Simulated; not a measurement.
LaHg₂: stiffness from a series of strains

```xyz
3
Lattice="4.9580 0.0000 0.0000 -2.4790 4.2938 0.0000 0.0000 0.0000 3.6400" Properties=species:S:1:pos:R:3 pbc="T T T"
La    0.0000    0.0000    0.0000
Hg    0.0000    2.8625    1.8200
Hg    2.4790    1.4313    1.8200
```

Atoms are numbered in the order listed.

The geometry is COD entry 1523851, unchecked; take it as a test cell.

No spin–orbit coupling, which matters for the heavy atoms here.

The calculation used an electronic-structure code, DFT, LDA, all-electron LAPW, scalar-relativistic.

Numerical set-up: a Γ-centred 8×8×9 k mesh, Fermi–Dirac smearing of 0.08 eV, basis error target 1 meV/atom, no spin polarisation.

The strain is applied along the Cartesian axes of the cell as listed (γ is the engineering shear, twice εxy = εyz = εzx). Fractional coordinates are held (clamped ions).

σ is the change of stress from the unstrained cell, whose pressure is -3.00 GPa (positive in compression); in σ tension is positive, so slopes are stress–strain coefficients at that pressure. In a metal the k mesh adds noise.

Only quantities that a quadratic follows smoothly over the whole series are listed; rougher ones are left out.

```tsv
γ	σxy (GPa)	σyz (GPa)
-0.0200	-0.78	-0.41
-0.0100	-0.39	-0.21
0.0000	0.00	0.00
0.0200	0.78	0.42
```

(1) Fit the series and read off the stiffness at zero strain.

(2) One run, at γ = 0.0100, is withheld. Predict its row.

Answers

(1) Least-squares fits y = p0 + p1 x + p2 x² to the rows give σxy (GPa): p1 = 39, p2 = 6.2e-13; σyz (GPa): p1 = 20.8, p2 = 16.

(2) The fits give 0.39, 0.21; the run gave 0.39, 0.21.

Timing: 5 timed runs behind this (inputs of 3 atoms) took 3 to 6.1 min of wall time each (median 4.3 min), on one thread of Arm Neoverse V1 or Intel Xeon Platinum 8488C (Sapphire Rapids). Launch command: `dft run input.yaml --threads 1 --pin off --max-ram 4096MiB --backend cpu --events-out ev --progress --plain --runs-dir out`. The hosts were shared with other jobs. The program was a development build.
